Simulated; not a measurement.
# TcB2 (P6_3/mmc): exact exchange against the cheap answer

An exercise on one series of results from a longer session: the logs are not shown, and one member is left open.

Program: an electronic-structure code. Level of theory: DFT at several levels, plane waves, PAW. These are calculated values, not measurements.

1 further run of the same task is left out (it didn't finish). Runs told in other sessions of the task aren't counted.

## The structure to begin with

The structure is hexagonal, space group P6_3/mmc (No. 194). Conventional cell: a = 2.889 Å, b = 2.889 Å, c = 7.445 Å, α = 90.00°, β = 90.00°, γ = 120.00°. Around B (site symmetry 3m) lie 3 B at 1.81 Å and 4 Tc at 2.22 to 2.25 Å. Around Tc (site symmetry -6m2) lie 8 B at 2.22 to 2.25 Å.

As a file:

```xyz
6
Lattice="2.8888 0.0000 0.0000 -1.4444 2.5017 0.0000 0.0000 0.0000 7.4454" Properties=species:S:1:pos:R:3 pbc="T T T"
B     0.0000    1.6678    7.0886
B     1.4444    0.8339    0.3568
B     1.4444    0.8339    3.3659
B     0.0000    1.6678    4.0795
Tc    0.0000    1.6678    1.8613
Tc    1.4444    0.8339    5.5840
```

At PBE, an earlier run found 2.25 GPa for this cell of 8.968 Å³/atom (10×10×4 mesh), no gap.

All runs below keep this geometry.

Levels to run, all on a 8×8×4 mesh: PBE; revPBE0; PBE0 form (fraction 0.3); PBE0 form (fraction 0.5). Hardware: 4 threads of Arm Neoverse V1, shared host.

The first run:

The input, input.yaml:

```yaml
crystal:
  lattice:
    - [2.8887600779, 0.0, 0.0]
    - [-1.4443800389, 2.5017396129, 0.0]
    - [0.0, 0.0, 7.4453929071]
  atoms:
    - { symbol: B, position: [0.3333333333, 0.6666666667, 0.952074016] }
    - { symbol: B, position: [0.6666666667, 0.3333333333, 0.047925984] }
    - { symbol: B, position: [0.6666666667, 0.3333333333, 0.452074016] }
    - { symbol: B, position: [0.3333333333, 0.6666666667, 0.547925984] }
    - { symbol: Tc, position: [0.3333333333, 0.6666666667, 0.25] }
    - { symbol: Tc, position: [0.6666666667, 0.3333333333, 0.75] }
basis:
  ecutwfc: 600
  ecutrho_ratio: 5
kpoints:
  mp_grid: { grid: [8, 8, 4] }
hamiltonian:
  xc: pbe
scf:
  occupations: { method: gaussian, width: 0.05 }
output:
  forces: true
  stress: true
  eigenvalues: true
  populations: true
  write_density: true
  write_potential: true
  elf: true
  volumetric_format: npy
```

Command:

```console
$ dft run input.yaml --threads 4 --pin off --max-ram 8192MiB --backend cpu --events-out ev --progress --plain --runs-dir out
```

Among the steps run: PBE; revPBE0; PBE0 form (fraction 0.3); PBE0 form (fraction 0.5).

One of the session's tables, all rows but one given; the rest of the session is left out.

It belongs to the step «The sweep». 

```
                   level  pressure (GPa)
                     PBE             2.1
                 revPBE0            -3.7
PBE0 form (fraction 0.3)            -7.7
PBE0 form (fraction 0.5)               ?
```

**Question.** Estimate the row for PBE0 form (fraction 0.5).

**Answer.** pressure (GPa): -13.9. In the column «pressure (GPa)» it is the lowest.

Every hybrid shown leaves the cell metallic on this mesh. «metal» means no gap on the mesh; bands that overlap can still move apart without opening one. Gaps are over this coarse mesh alone, and total energies of different levels can't be compared. The program warned that the SCF threshold is loose for the stress of this hybrid run. For a metal under a hybrid functional this mesh is coarse.

Caveats from the session: Warnings in the runs' records: stress scf threshold loose, filled band counts differ across k points, stress exchange threshold loose.

Run times: 5 timed runs behind this (inputs of 6 atoms) needed 1.7 to 91 s of wall time each (median 75 s), on 4 threads of Arm Neoverse V1. Of these: PBE single point, 1.7 s; PBE fixed-volume relaxation, 6.6 s; revPBE0 single point, 75 s. The times give a sense of scale, and aren't a controlled comparison. The machines were shared with other jobs. The program was a development build.
